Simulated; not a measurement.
# Na3VSO3: Na-23 nuclear quadrupole resonance

Cell: a computed structure from the Materials Project (it need not be an observed phase), taken as it stands.

Space group R3c:H (No. 161); a = 8.6648, c = 12.3765 Å, γ = 120.00°.

```csv
site,Wyckoff,site symmetry,x,y,z
Na,18b,1,0.3073,0.3054,0.3992
V,6a,3.,0.0000,0.0000,0.6816
S,6a,3.,0.0000,0.0000,0.4999
O,18b,1,0.8123,0.8089,0.7250
```

One atom of each set is listed; the run and its k-mesh use a cell of 16 atoms with edges of 6.48, 6.48, 6.48 Å.

All values are calculated (DFT, r2SCAN, plane waves and PAW, scalar-relativistic, 500 eV cutoff, Γ-centred 4×4×4 k-points, Fermi–Dirac smearing 0.02 eV), not measured.

Na-23: I = 3/2, Q = 104.0 mb (year-2017 value). Static lattice, zero field.

Question: Predict the zero-field Na-23 lines of each site.

Answer: For I = 3/2 there is one line, ν = (|C_Q|/2)(1 + η²/3)^½.

| site | atoms | V_zz (10²¹ V/m²) | C_Q (MHz) | η | line frequencies (MHz) |
| --- | --- | --- | --- | --- | --- |
| Na | 6 | -1.17 | -2.95 | 0.16 | 1.48 |

At this cell the principal stresses reach 5 GPa in size with r2SCAN, which can matter for small gradients. The largest force is 1.2 eV/Å, so the atoms aren't at the calculated equilibrium and relaxing them would move these values.

The run took 72 s of wall time (72 s of CPU time) and 0.97 GiB at its peak, on 1 thread of Arm Neoverse V1 (aarch64; 8 cores open to the job, memory cap 2.5 GiB, no GPU), a shared host with a load of 0.5 a core.
